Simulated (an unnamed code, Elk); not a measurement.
**ScB$_{2}$ by two all-electron programs**

```
Sc B
1.0
     3.15000    0.00000    0.00000
    -1.57500    2.72798    0.00000
     0.00000    0.00000    3.52000
Sc B
1 2
Direct
  0.00000 0.00000 0.00000
  0.33333 0.66667 0.50000
  0.66667 0.33333 0.50000
```

Atom numbers follow the list: Sc1, B2, B3.

The conventional cell has a = 3.150 Å, b = 3.150 Å, c = 3.520 Å, α = 90.00°, β = 90.00°, γ = 120.00°. Sc (atom 1) is surrounded by 12 B at 2.53 Å. B (atom 2) is surrounded by 3 B at 1.82 Å.

The cell is COD entry 1510831, as deposited and not checked against the literature; nothing was relaxed.

Spin polarisation is left out, and whether a magnetic state lies lower isn't shown here.

Levels of theory: DFT, PBE, all-electron LAPW, scalar-relativistic (unnamed code); DFT, PBE, all-electron APW+lo, Dirac cores, scalar-relativistic bands (Elk 11.2.3 with local patches).

For LAPW: a Γ-centred 12×12×9 k mesh, Fermi–Dirac smearing of 0.03 eV, basis error target 1 meV/atom, no spin polarisation. Elk uses a Γ-centred 11×11×8 k mesh, Fermi–Dirac smearing of 0.0816 eV, R·Kmax = 8 on the mean sphere radius, lmax = 10.

Levels are in eV from the Fermi level of each run, named by the unnamed code's filling and matched by band index.

Problem. Give the gap or its absence and band levels at some symmetry points as each program finds them.

Solution. Gap: none: with an odd electron count and no spin polarisation the bands can't all be full, a metal in this set-up (spin order or a larger cell could open a gap).
| quantity | unnamed code | Elk | difference |
| --- | --- | --- | --- |
| third level below zero at Γ (0.000, 0.000, 0.000) | -0.899 | -0.929 | -0.030 |
| highest filled level at Γ (0.000, 0.000, 0.000) | -0.413 | -0.442 | -0.029 |
| lowest empty level at Γ (0.000, 0.000, 0.000) | 4.061 | 4.040 | -0.021 |
| third level below zero at L (0.500, 0.000, 0.500) | -2.912 | -2.944 | -0.032 |
| highest filled level at L (0.500, 0.000, 0.500) | -1.665 | -1.693 | -0.028 |
| lowest empty level at L (0.500, 0.000, 0.500) | 4.324 | 4.297 | -0.027 |
| third level below zero at K (0.333, 0.333, 0.000) | -5.489 | -5.523 | -0.034 |
| highest filled level at K (0.333, 0.333, 0.000) | -0.521 | -0.548 | -0.027 |
| lowest empty level at K (0.333, 0.333, 0.000) | 2.978 | 2.956 | -0.022 |

Problem. How closely do the listed levels (all under 8 eV) agree, and where least?

Solution. On average within 28 meV; the largest difference is 34 meV, for the third level below zero at K (0.333, 0.333, 0.000). Mesh, smearing or basis can differ between the runs, so the differences give a measure of numerical error and don't rank the programs.

Wall times with 3 atoms in the input: unnamed code, 17 s, on one thread (processor not recorded). The unnamed code was a development build.
